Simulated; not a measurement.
The system is AgI.

```xyz
2
Lattice="0.0000 3.0845 3.0845 3.0845 0.0000 3.0845 3.0845 3.0845 0.0000" Properties=species:S:1:pos:R:3 pbc="T T T"
I     3.0845    3.0845    3.0845
Ag    0.0000    0.0000    0.0000
```

Measurements of this composition are mostly on another form, of space group No. 229.

Base run:

```yaml
Program: an electronic-structure code
Functional: HSE06
Potentials_or_basis: all-electron PAW datasets made for the crystal
Cutoff: 290 eV (chosen from the basis error)
k_mesh: 6 × 6 × 6
Occupations: fermi-dirac, width 0.05 eV
Spin: no spin polarisation
```

Its results: band gap on the k mesh 1.88 eV, indirect (least direct gap 3.35 eV); pressure -0.2 GPa.

Task: The run is repeated on the same cell with these changes: functional from HSE06 to PBEsol; cutoff from 290 eV (chosen from the basis error) to 240 eV (chosen from the basis error). What comes out?

Result: Band gap on the k mesh 0.63 eV, indirect (least direct gap 2.13 eV); pressure -3.3 GPa.

HSE06 gives the wider gap, since exact exchange removes part of the self-interaction.

Caveats: spin-orbit coupling is left out, which moves the levels of the heavy elements.

A k mesh can miss the band edges.

The runs don't all hold the same shells in valence.

Wall times with 2 atoms in the input: PBEsol single point, 3.2 s on 2 threads of Intel Xeon Platinum 8488C (Sapphire Rapids); HSE06 single point, 5.4 min on one thread of Intel Xeon 6975P-C (Granite Rapids). The times give a sense of scale, and aren't a controlled comparison. The hosts were shared, and the program was a development build.
